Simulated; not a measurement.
ScCuO2, DFT, PBEsol, PAW with the program's default frozen-core files, scalar-relativistic, on 1 thread of Arm Neoverse V2 (shared host).

Command: `dft run input.yaml --threads 1 --pin off --max-ram 3072MiB --backend cpu --events-out ev --progress --plain --runs-dir out`

```yaml
crystal:
  lattice:
    - [1.60775, 0.9282348953, 5.6963333333]
    - [-1.60775, 0.9282348953, 5.6963333333]
    - [0.0, -1.8564697906, 5.6963333333]
  atoms:
    - { symbol: Sc, position: [0.5, 0.5, 0.5] }
    - { symbol: Cu, position: [0.00526, 0.00526, 0.00526] }
    - { symbol: O, position: [0.09994, 0.09994, 0.09994] }
    - { symbol: O, position: [0.8948, 0.8948, 0.8948] }
kpoints:
  mp_grid: { grid: [9, 9, 9] }
scf:
  occupations: { method: fermi_dirac, width: 0.05 }
hamiltonian:
  xc: pbesol
  pseudopotentials: { kind: paw }
output:
  forces: true
  stress: true
  eigenvalues: true
  populations: true
```

(1) How large is the problem that the program sets up?

(2) About how long does it take?

Results:

(1) 85 irreducible k-points, 1003 plane waves at Γ, 26 bands.

(2) 11 s of wall time for 9 SCF iterations. Times on shared machines scatter by tens of per cent.
